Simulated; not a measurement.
**Convergence of NbAs2 with the k-point mesh**

Computed with an electronic-structure code, DFT PBEsol, scalar-relativistic, plane waves, PAW.

```cif
data_structure
_symmetry_space_group_name_H-M 'P 1'
_symmetry_Int_Tables_number 1
_cell_length_a 4.9857
_cell_length_b 4.9948
_cell_length_c 7.7965
_cell_angle_alpha 119.110
_cell_angle_beta 117.768
_cell_angle_gamma 39.756
_cell_volume 107.00
loop_
_atom_site_label
_atom_site_type_symbol
_atom_site_fract_x
_atom_site_fract_y
_atom_site_fract_z
_atom_site_occupancy
Nb1 Nb 0.14372 0.16144 0.18702 1
Nb2 Nb 0.84898 0.84316 0.80272 1
As1 As 0.41218 0.40985 0.10685 1
As2 As 0.62828 0.55611 0.88527 1
As3 As 0.85814 0.86734 0.46691 1
As4 As 0.12970 0.15519 0.52585 1
```

The plane-wave cutoff is 420 eV and the occupation rule is Gaussian smearing, 0.1 eV. The spin treatment is unpolarised.

The atoms stay fixed while the k-point mesh is varied. ΔE is the energy extrapolated to zero smearing, less that of the reference run (10×10×4). The cell was strained and its atoms displaced at random, so that forces don't vanish. The meshes are Γ-centred. Pressure is positive in compression.

Times are rough; the reference took 41 s on 1 thread of Intel(R) Xeon(R) 6975P-C (Granite Rapids), on a shared host, peak memory 0.97 GiB.

Question: One run gave ΔE = 980 meV/atom and P = 5.72 GPa. Which k-point mesh did it use, of 1×1×1, 2×2×1, 4×4×2, 6×6×4?

Answer: 1×1×1. All runs:

| mesh | ΔE (meV/atom) | P (GPa) | largest change of a force component (eV/Å) | irreducible points | wall time (s) |
| --- | --- | --- | --- | --- | --- |
| 1×1×1 | 980 | 5.72 | 3.181 | 1 | 0.86 |
| 2×2×1 | 32.9 | -1.01 | 1.146 | 4 | 1.2 |
| 4×4×2 | 3.09 | 0.05 | 0.133 | 20 | 3.8 |
| 6×6×4 | -0.06 | -0.02 | 0.024 | 76 | 15 |
| 10×10×4 | 0.00 | -0.01 | 0.000 | 204 | 41 |

7 further runs of this set didn't finish or converge.